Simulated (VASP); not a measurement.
# SnS2 (Berndtite-2T) (P-3m1) in VASP: a series of runs

Runs on SnS2 (Berndtite-2T). Level: HSE06. Tasks: single point.

Program: VASP 6.6.1. These are calculated values, not measurements. Logs are shortened: lines on timing, memory, paths and dates and some standing lists are left out, and cuts for length are marked.

## (1) Starting point

The structure is trigonal, space group P-3m1 (No. 164). The conventional cell has a = 3.639 Å, b = 3.639 Å, c = 5.868 Å, α = 90.00°, β = 90.00°, γ = 120.00°. Around Sn (site symmetry -3m) lie 6 S at 2.56 Å. S (site symmetry 3m) is surrounded by 3 Sn at 2.56 Å.

## (2) Single point, HSE06

POSCAR reads:

```
SnS2
1.0
    3.6390000000      0.0000000000      0.0000000000
   -1.8195000000      3.1514664444      0.0000000000
    0.0000000000      0.0000000000      5.8680000000
Sn S
1 2
Direct
    0.0000000000      0.0000000000      0.0000000000
    0.6666666667      0.3333333333      0.7500000000
    0.3333333333      0.6666666667      0.2500000000
```

INCAR.step1 reads:

```
SYSTEM = SnS2
PREC = Accurate
ENCUT = 340
EDIFF = 1E-5
ISMEAR = 0
SIGMA = 0.01
LREAL = .False.
LASPH = .True.
NELM = 100
ALGO = Normal
ISIF = 2
LWAVE = .True.
NBANDS = 21
NKRED = 1
GGA = PE
```

INCAR.step2 reads:

```
SYSTEM = SnS2
PREC = Accurate
ENCUT = 340
EDIFF = 1E-6
ISMEAR = 0
SIGMA = 0.01
LREAL = .False.
LASPH = .True.
NELM = 100
ALGO = Normal
ISIF = 2
LWAVE = .False.
LCHARG = .False.
GGA = PE
LHFCALC = .True.
HFSCREEN = 0.2
PRECFOCK = Fast
NBANDS = 21
NKRED = 1
ISTART = 1
```

KPOINTS reads:

```
Automatic mesh
0
Gamma
  5 5 3
  0 0 0
```

Potentials or basis: VASP PAW PBE potentials, release 64 (Sn_d, S).

The run is started by

```console
cat potpaw_PBE.64/Sn_d/POTCAR potpaw_PBE.64/S/POTCAR > POTCAR
cp INCAR.step1 INCAR
mpirun -np 1 vasp_std > vasp.out
cp INCAR.step2 INCAR
mpirun -np 1 vasp_std > vasp.out
```

OUTCAR:

```text
SYSTEM = SnS2
   PREC = Accurate
   ENCUT = 340
   EDIFF = 1E-6
   ISMEAR = 0
   LREAL = .False.
   LASPH = .True.
   NELM = 100
   ISIF = 2
   GGA = PE
   LHFCALC = .True.
   HFSCREEN = 0.2
   PRECFOCK = Fast
   NKRED = 1
   ISTART = 1

 Found     12 irreducible k-points:

 Following reciprocal coordinates:
            Coordinates               Weight
  0.000000  0.000000  0.000000      1.000000
  0.200000  0.000000  0.000000      6.000000
  0.400000  0.000000  0.000000      6.000000
  0.200000  0.200000  0.000000      6.000000
  0.400000  0.200000  0.000000      6.000000
  0.000000  0.000000  0.333333      2.000000
   k-points           NKPTS =     12   k-points in BZ     NKDIM =     75   number of bands    NBANDS=     21
   number of dos      NEDOS =    301   number of ions     NIONS =      3
   total plane-waves  NPLWV =  20736
   dimension x,y,z NGX =    24 NGY =   24 NGZ =   36
   dimension x,y,z NGXF=    48 NGYF=   48 NGZF=   72
   ions per type =               1   2
   NGX,Y,Z   is equivalent  to a cutoff of  10.96, 10.96, 10.20 a.u.
   NGXF,Y,Z  is equivalent  to a cutoff of  21.93, 21.93, 20.40 a.u.
 SYSTEM =  SnS2
   PREC   = accura    normal or accurate (medium, high low for compatibility)
   ISTART =      1    job   : 0-new  1-cont  2-samecut
   ICHARG =      0    charge: 1-file 2-atom 10-const
   ISPIN  =      1    spin polarized calculation?
   LNONCOLLINEAR =      F non collinear calculations
   LSORBIT =      F    spin-orbit coupling
   LASPH  =      T    aspherical Exc in radial PAW
   ENCUT  =  340.0 eV  24.99 Ry    5.00 a.u.   5.47  5.47  8.82*2*pi/ulx,y,z
   NELM   =    100;   NELMIN=  2; NELMDL=  0     # of ELM steps
   EDIFF  = 0.1E-05   stopping-criterion for ELM
   LREAL  =      F    real-space projection
   EDIFFG = 0.1E-04   stopping-criterion for IOM
   NSW    =      0    number of steps for IOM
   IBRION =     -1    ionic relax: 0-MD 1-quasi-New 2-CG
   NFREE  =      0    steps in history (QN), initial steepest desc. (CG)
   ISIF   =      2    stress and relaxation
   ISYM   =      3    0-nonsym 1-usesym 2-fastsym
   POTIM  = 0.5000    time-step for ionic-motion
   TEBEG  =    0.0;   TEEND  =   0.0 temperature during run
   PSTRESS=    0.0 pullay stress
   NELECT =      26.0000    total number of electrons
   NUPDOWN=      -1.0000    fix difference up-down
   EMIN   =  10.00;   EMAX   =-10.00  energy-range for DOS
   EFERMI =   0.00;   METHOD = LEGACY
   ISMEAR =     0;   SIGMA  =   0.01  broadening in eV -4-tet -1-fermi 0-gaus
   EFERMI_NEDOS =   21; number of points for ismear=-14 and -15
   IALGO  =     38    algorithm
   IMIX   =      1    mixing-type and parameters
     AMIX     =   0.40;   BMIX     =  1.00
     AMIX_MAG =   1.60;   BMIX_MAG =  1.00
  volume/ion in A,a.u.               =      22.43       151.38
  Fermi-wavevector in a.u.,A,eV,Ry     =   1.192352  2.253218 19.343434  1.421702
  Thomas-Fermi vector in A             =   2.328392
   LORBIT       =      0    0 simple, 1 ext, 2 COOP (PROOUT), +10 PAW based schemes
   GGA     = PE    functional components
   LHFCALC =     T    Hartree Fock is set to
   PRECFOCK=fast      Normal, Fast or Accurate (Low or Medium for compatibility)
   ENCUT4O =  -1.0   cutoff for four orbital integrals eV
   NKREDX  =     1    reduce k-point grid by
   NKREDY  =     1    reduce k-point grid by
   NKREDZ  =     1    reduce k-point grid by
   AEXX    =    0.2500 exact exchange contribution
   HFSCREEN=    0.2000 screening length (either q_TF or 0.3 A-1)
   HFSCREENC=   0.2000 screening length for correlation (either q_TF or 0.3 A-1)
   ENCUTFOCK=  -1.0 apply spherical cutoff to Coloumb kernel
   IVDW    =     0    specifies the selected vdW correction
   LEPSILON=     F    determine dielectric tensor
   LRPA    =     F    only Hartree local field effects (RPA)
 non-spin polarized calculation
 Gauss-broadening in eV      SIGMA  =   0.01
  energy-cutoff  :      340.00
  volume of cell :       67.30
 maximum number of plane-waves:       977
 NGX is ok and might be reduce to    24
  NGX = 14; NGY = 14; NGZ = 24

 number of electron      26.0000019 magnetization

 Free energy of the ion-electron system (eV)
  ---------------------------------------------------
  ext. energy  EPLUGINS =         0.00000000
  ---------------------------------------------------
  free energy    TOTEN  =       -16.20703228 eV

  energy without entropy =      -16.20703228  energy(sigma->0) =      -16.20703228

 E-fermi :   4.2080     XC(G=0):  -8.0038

 val. band max:        4.1375519119   @ k =   0.0000   0.0000   0.0000
 cond. band min:       6.5294564625   @ k =   0.0000   0.4000   0.3333
 fundamental gap:      2.3919045505
 Fermi energy:         4.2080214041

 k-point     1 :       0.0000    0.0000    0.0000
  band No.  band energies     occupation
      1     -18.7222      2.00000
      2     -18.7222      2.00000
      3     -18.6572      2.00000
      4     -18.6304      2.00000
      5     -18.6304      2.00000
      6     -11.0657      2.00000
      7      -8.8191      2.00000
      8      -1.9865      2.00000
      9       3.4893      2.00000
     10       3.4893      2.00000
     11       3.8159      2.00000
     12       3.8159      2.00000
     13       4.1376      2.00000
     14       7.1513      0.00000
     15       8.8126      0.00000
     16      10.7587      0.00000
     17      10.7587      0.00000
     18      14.2835      0.00000
     19      14.9245      0.00000
     20      14.9245      0.00000
     21      16.1667      0.00000

 k-point     2 :       0.2000    0.0000    0.0000
  band No.  band energies     occupation
      1     -18.7524      2.00000
      2     -18.7053      2.00000
      3     -18.6480      2.00000
      4     -18.6336      2.00000
      5     -18.6233      2.00000
      6     -10.5825      2.00000
      7      -8.5057      2.00000
      8      -1.8903      2.00000
      9       0.9794      2.00000
     10       2.3532      2.00000
     11       2.4448      2.00000
     12       4.0497      2.00000
     13       4.0762      2.00000
     14       8.0608      0.00000
     15       9.8130      0.00000
     16      11.1878      0.00000
     17      11.4327      0.00000
     18      12.8684      0.00000
     19      14.1312      0.00000
     20      15.3443      0.00000
     21      15.8389      0.00000

 k-point     3 :       0.4000    0.0000    0.0000
  band No.  band energies     occupation
      1     -18.8057      2.00000
      2     -18.6928      2.00000
      3     -18.6646      2.00000
      4     -18.6018      2.00000
      5     -18.5963      2.00000
      6      -9.3694      2.00000
      7      -8.1471      2.00000
      8      -2.8986      2.00000
      9      -0.4280      2.00000
     10       1.0671      2.00000
     11       1.5185      2.00000
     12       3.3379      2.00000
     13       3.9243      2.00000
     14       6.9235      0.00000
     15       9.8105      0.00000
     16      11.2693      0.00000
     17      11.5448      0.00000
     18      12.9922      0.00000
     19      15.4767      0.00000
     20      16.2230      0.00000
     21      17.8267      0.00000

 k-point     4 :       0.2000    0.2000    0.0000
  band No.  band energies     occupation
      1     -18.7771      2.00000
      2     -18.7101      2.00000
      3     -18.6472      2.00000
      4     -18.6296      2.00000
      5     -18.5982      2.00000
      6      -9.7059      2.00000
      7      -8.1389      2.00000
      8      -2.4612      2.00000
      9       0.1415      2.00000
     10       0.3995      2.00000
     11       2.3436      2.00000
     12       2.6177      2.00000
     13       3.7973      2.00000
     14       7.7535      0.00000
     15      11.4231      0.00000
     16      11.5780      0.00000
     17      12.0581      0.00000
     18      12.6050      0.00000
     19      12.6602      0.00000
     20      16.1307      0.00000
     21      16.9005      0.00000

 k-point     5 :       0.4000    0.2000    0.0000
  band No.  band energies     occupation
      1     -18.7877      2.00000
      2     -18.7204      2.00000
      3     -18.6491      2.00000
      4     -18.6061      2.00000
      5     -18.5993      2.00000
      6      -8.7067      2.00000
      7      -8.1942      2.00000
      8      -3.3856      2.00000
      9      -0.2277      2.00000
     10       0.5437      2.00000
     11       1.1534      2.00000
     12       2.7005      2.00000
     13       2.9547      2.00000
     14       7.2242      0.00000
     15      11.5738      0.00000
     16      11.6507      0.00000
     17      12.2708      0.00000
     18      13.1349      0.00000
     19      14.8526      0.00000
     20      15.7409      0.00000
     21      18.1990      0.00000

 k-point     6 :       0.0000    0.0000    0.3333
  band No.  band energies     occupation
      1     -18.7221      2.00000
      2     -18.7221      2.00000
      3     -18.6568      2.00000
      4     -18.6304      2.00000
      5     -18.6304      2.00000
      6     -10.9246      2.00000
      7      -9.1290      2.00000
      8      -1.1221      2.00000
      9       2.5867      2.00000
     10       3.4109      2.00000
     11       3.4109      2.00000
     12       3.9326      2.00000
     13       3.9326      2.00000
     14       8.1113      0.00000
     15       8.8851      0.00000
     16      10.5358      0.00000
     17      10.5358      0.00000
     18      14.2665      0.00000
     19      14.4471      0.00000
     20      14.4471      0.00000
     21      15.2744      0.00000

 [... further k-points ...]

------------------------ aborting loop because EDIFF is reached ----------------------------------------

  FORCE on cell =-STRESS in cart. coord.  units (eV):
  Direction    XX          YY          ZZ          XY          YZ          ZX
  --------------------------------------------------------------------------------------
  -------------------------------------------------------------------------------------
  Total        0.3924650      0.3924650      0.1288037      0.0000000      0.0000000     -0.0000000
  in kB        9.3438679      9.3438679      3.0665794      0.0000000      0.0000000     -0.0000000
  external PRESSURE =       7.2514384 kB  Pullay stress =       0.0000000 kB

 VOLUME and BASIS-vectors are now :
 -----------------------------------------------------------------------------
  energy-cutoff  :      340.00
  volume of cell :       67.30
      direct lattice vectors                 reciprocal lattice vectors
     3.639000000  0.000000000  0.000000000     0.274800769  0.158656298  0.000000000
    -1.819500000  3.151466444  0.000000000     0.000000000  0.317312596  0.000000000
     0.000000000  0.000000000  5.868000000     0.000000000  0.000000000  0.170415815

 POSITION                                       TOTAL-FORCE (eV/Angst)
 -----------------------------------------------------------------------------------
      0.00000      0.00000      0.00000         0.000000      0.000000      0.000000
      1.81950      1.05049      4.40100        -0.000000      0.000000      0.269375
     -0.00000      2.10098      1.46700         0.000000      0.000000     -0.269375
 -----------------------------------------------------------------------------------
    total drift:                               -0.000001     -0.000001     -0.000000

  FREE ENERGIE OF THE ION-ELECTRON SYSTEM (eV)
  ---------------------------------------------------
  free  energy   TOTEN  =       -16.2070322819 eV

  energy  without entropy=      -16.2070322819  energy(sigma->0) =      -16.20703228
```

It took 3.6 min on 1 thread of Intel Xeon 6975P-C (Granite Rapids), shared host; peak memory 0.25 GiB.

These settings aren't checked as converged: the numbers below hold their error.

Results:

- Free energy: -16.2070 eV
- Pressure: 0.7 GPa
- Largest force: 0.269 eV/Å
- Band gap on the k mesh: 2.39 eV, indirect (least direct gap 2.90 eV)

Caveat: the PAW data sets were made with another functional, which shifts forces and pressure a little; spin-orbit coupling is left out, which moves the levels of the heavy elements; an odd mesh through Γ misses points on the zone boundary, where band edges often lie; this functional lacks dispersion, which binds the layers, so the pressure and a relaxed spacing across them are unreliable.

## (3) Single point, HSE06

POSCAR is that of step 2.

INCAR.step1, as its differences from that of step 2:

```diff
@@ -2,3 +2,3 @@
 PREC = Accurate
-ENCUT = 340
+ENCUT = 520
 EDIFF = 1E-5
```

INCAR.step2, as its differences from that of step 2:

```diff
@@ -2,3 +2,3 @@
 PREC = Accurate
-ENCUT = 340
+ENCUT = 520
 EDIFF = 1E-6
```

KPOINTS reads:

```
Automatic mesh
0
Gamma
  4 4 3
  0 0 0
```

Potentials or basis: VASP PAW PBE potentials, release 64 (Sn_d, S).

The run is started by

```console
cat potpaw_PBE.64/Sn_d/POTCAR potpaw_PBE.64/S/POTCAR > POTCAR
cp INCAR.step1 INCAR
mpirun -np 1 vasp_std > vasp.out
cp INCAR.step2 INCAR
mpirun -np 1 vasp_std > vasp.out
```

It took 2.5 min on 1 thread of Intel Xeon 6975P-C (Granite Rapids), shared host; peak memory 0.29 GiB.

The run converged, but some of its settings lie outside the range that counts as converged, so its numbers aren't taken as properties of the crystal.

What came out:

```yaml
Free_energy: -16.1622 eV
Pressure: 1.1 GPa
Largest_force: 0.295 eV/Å
Band_gap_on_the_k_mesh: 2.35 eV, indirect (least direct gap 2.87 eV)
```

Caveat: the k mesh is coarse (spacing up to 0.50 Å⁻¹), so the values aren't converged, least of all with exact exchange; the PAW data sets were made with another functional, which shifts forces and pressure a little; spin-orbit coupling is left out, which moves the levels of the heavy elements; an odd mesh through Γ misses points on the zone boundary, where band edges often lie; this functional lacks dispersion, which binds the layers, so the pressure and a relaxed spacing across them are unreliable.

## (4) Single point, HSE06

POSCAR is that of step 3.

INCAR.step1, as its differences from that of step 3:

```diff
@@ -2,3 +2,3 @@
 PREC = Accurate
-ENCUT = 520
+ENCUT = 460
 EDIFF = 1E-5
```

INCAR.step2, as its differences from that of step 3:

```diff
@@ -2,3 +2,3 @@
 PREC = Accurate
-ENCUT = 520
+ENCUT = 460
 EDIFF = 1E-6
```

KPOINTS reads:

```
Automatic mesh
0
Gamma
  5 5 3
  0 0 0
```

The run is started by

```console
cat potpaw_PBE.64/Sn_d/POTCAR potpaw_PBE.64/S/POTCAR > POTCAR
cp INCAR.step1 INCAR
mpirun -np 1 vasp_std > vasp.out
cp INCAR.step2 INCAR
mpirun -np 1 vasp_std > vasp.out
```

Wall time 3.6 min (1 thread of Intel Xeon 6975P-C (Granite Rapids), shared host); peak memory 0.28 GiB.

The run converged, but some of its settings lie outside the range that counts as converged, so its numbers aren't taken as properties of the crystal.

Results:

```yaml
Free_energy: -16.2124 eV
Pressure: 0.9 GPa
Largest_force: 0.271 eV/Å
Band_gap_on_the_k_mesh: 2.39 eV, indirect (least direct gap 2.90 eV)
```

Caveat: the PAW data sets were made with another functional, which shifts forces and pressure a little; spin-orbit coupling is left out, which moves the levels of the heavy elements; an odd mesh through Γ misses points on the zone boundary, where band edges often lie; this functional lacks dispersion, which binds the layers, so the pressure and a relaxed spacing across them are unreliable.

## (5) The reference run

An earlier run on the cell as given: functional PBEsol; potentials or basis VASP PAW PBE potentials, release 64 (Sn_d, S); cutoff 520 eV; k mesh 8 × 8 × 5; occupations fermi-dirac, width 0.05 eV; no spin polarisation.

* Pressure: 1.1 GPa
* Largest force: 0.099 eV/Å
* Band gap on the k mesh: 1.39 eV, indirect (least direct gap 1.87 eV)
